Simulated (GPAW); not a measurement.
Runs of GPAW 26.7.0 on MnAu. Symmetry: Pm-3m, No. 221, cubic system. Conventional cell: a = 3.208 Å, b = 3.208 Å, c = 3.208 Å, α = 90.00°, β = 90.00°, γ = 90.00°. Around Au (site symmetry m-3m) lie 8 Mn at 2.78 Å. Around Mn (site symmetry m-3m) lie 8 Au at 2.78 Å. The cell comes from a database or a generator and needn't be the stable form of this composition.

| task | level | potentials or basis | U | band path | band points | pressure (GPa) | moment (μB) |
| --- | --- | --- | --- | --- | --- | --- | --- |
| band structure | PBEsol+U | PAW data sets generated in the run's folder for this functional, pw | Au d U = 4 eV | GXMGRX,MR | 80 | -4.5 | 4.07 |
| band structure | PBEsol | PAW data sets generated in the run's folder for this functional, pw | - | GXMGRX,MR | 80 | -5.2 | (a) |
| band structure | LDA | the program's PAW data sets (release 1.2.1) made for this functional, pw | - | GXMGRX,MR | 80 | -10.7 | 3.94 |
| band structure | PBEsol+U | PAW data sets generated in the run's folder for this functional, pw | Au d U = 8 eV | GXMGRX,MR | 80 | (b) | (c) |

Alike in all rows: spin collinear, ferromagnetic start; cell as given; k mesh 8 × 8 × 8; cutoff (eV) 600; smearing fermi-dirac 0.05 eV.

Fill in the values left out.

(a) 4.03; (b) -3.7; (c) 4.11.

Caveats: with these Cu and Au data sets, volumes or pressures lay over 1.5 % or 2 GPa off other programs in two to four cells of ten; the U is typed as a test and isn't derived for this compound (some runs).

Not every run made on this cell is shown here.

Wall-clock times with 2 atoms in the input: PBEsol+U band structure (2 runs), 71 to 72 s each on one thread of Arm Neoverse V2; PBEsol band structure, 74 s on one thread of Arm Neoverse V2; LDA band structure, 87 s on one thread of Arm Neoverse V1. The times give a sense of scale, and aren't a controlled comparison. The hosts were shared with other jobs.
